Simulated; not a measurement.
The system is LiVO2.

```
V O Li
1.0
     1.41865    0.81906    4.92447
    -1.41865    0.81906    4.92447
     0.00000   -1.63812    4.92447
V O Li
1 2 1
Direct
  0.50000 0.50000 0.50000
  0.75820 0.75820 0.75820
  0.24180 0.24180 0.24180
  0.00000 0.00000 0.00000
```

Base run:

| Property | Result |
| --- | --- |
| Program | unnamed code |
| Functional | PBEsol |
| Potentials or basis | all-electron LAPW, scalar-relativistic |
| Cutoff | 375 eV |
| Density cutoff | 1498 eV |
| Basis error allowed | 0.002 eV/atom |
| k mesh | 11 × 11 × 11 |
| Occupations | fermi-dirac, width 0.05 eV |
| Spin | collinear spin, ferromagnetic start |
| Starting moments | [2.0, 0.0, 0.0, 0.0] μB |

Its results: pressure -1.1 GPa; net moment 0.00 μB per cell; largest force 1.148 eV/Å.

Task: The run is repeated on the same cell with these changes: functional from PBEsol to LDA. What comes out?

Result: Pressure -7.7 GPa; net moment 0.00 μB per cell; largest force 0.892 eV/Å.

LDA binds more tightly than PBEsol, so the same cell stands under less pressure.

Caveats: forces of over 1 eV/Å show positions far from the minimum, so gaps and moduli don't describe the material at rest (some runs).

Not every run made on this cell is shown here.

Wall-clock times with 4 atoms in the input: LDA band structure, 84 s; PBEsol band structure, 1.9 min. They ran on 4 threads of Arm Neoverse V2. Launch command: `dft run input.yaml --threads 4 --pin off --max-ram 12288MiB --backend cpu --events-out ev --progress --plain --runs-dir out`. This isn't a like-for-like benchmark. The hosts were shared, so the times are rough. The program was a development build.
